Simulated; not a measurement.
# Ag: the effect of functional

Ag:

```
Ag
1.0
     2.96856    0.00000    0.00000
    -1.48428    2.57085    0.00000
     0.00000    0.00000    4.85303
Ag
2
Direct
  0.66667 0.33333 0.75000
  0.33333 0.66667 0.25000
```

This isn't the form of Ag at room conditions, which is fcc.

The cell isn't the ideal one: volume scaled by 1.04.

Alike in all runs:

```yaml
Program: an electronic-structure code
Task: single point
Potentials_or_basis: all-electron LAPW, scalar-relativistic
Cutoff: 226 eV (chosen from the basis error)
Basis_error_allowed: 0.001 eV/atom
k_mesh: 10 × 10 × 6
Occupations: fermi-dirac, width 0.05 eV
Spin: no spin polarisation
```

```csv
functional,pressure (GPa)
LDA,?
PBEsol,-8.9
r2SCAN,-5.5
```

Task: What does the run with functional LDA give?

Result: Pressure -13.0 GPa.

Time and hardware: 3 timed runs behind this (inputs of 2 atoms) needed 10 to 14 s of wall time each, on one thread of Intel Xeon at 2.7 GHz. The hosts were shared with other jobs. The program was a development build.
